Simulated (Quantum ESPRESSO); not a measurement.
Crystal: TlBr.

```
Tl Br
1.0
     3.98000    0.00000    0.00000
     0.00000    3.98000    0.00000
     0.00000    0.00000    3.98000
Tl Br
1 1
Direct
  0.00000 0.00000 0.00000
  0.50000 0.50000 0.50000
```

Base run:

* Program: Quantum ESPRESSO 7.5
* Functional: PBE
* Potentials or basis: SG15 PBE 1.2
* Cutoff: 844 eV
* Density cutoff: 3374 eV
* k mesh: 7 × 7 × 7
* Occupations: fermi-dirac, width 0.05 eV
* Spin: no spin polarisation

Its results: pressure 1.2 GPa.

Task: After a change of settings the same cell gave: pressure -0.4 GPa. Which change was it?
A. functional from PBE to SCAN; k mesh from 7 × 7 × 7 to 5 × 5 × 5
B. functional from PBE to RPBE
C. functional from PBE to LDA
D. functional from PBE to BLYP

Result: A.

Caveats: the potentials were made for another functional, which shifts forces and pressure (some runs).

Timing: 10 timed runs behind this (inputs of 2 atoms) needed 87 s to 8.3 min of wall time each (median 1.7 min), on one thread of Intel Xeon Platinum 8259CL (Skylake/Cascade Lake). The hosts were shared with other jobs.
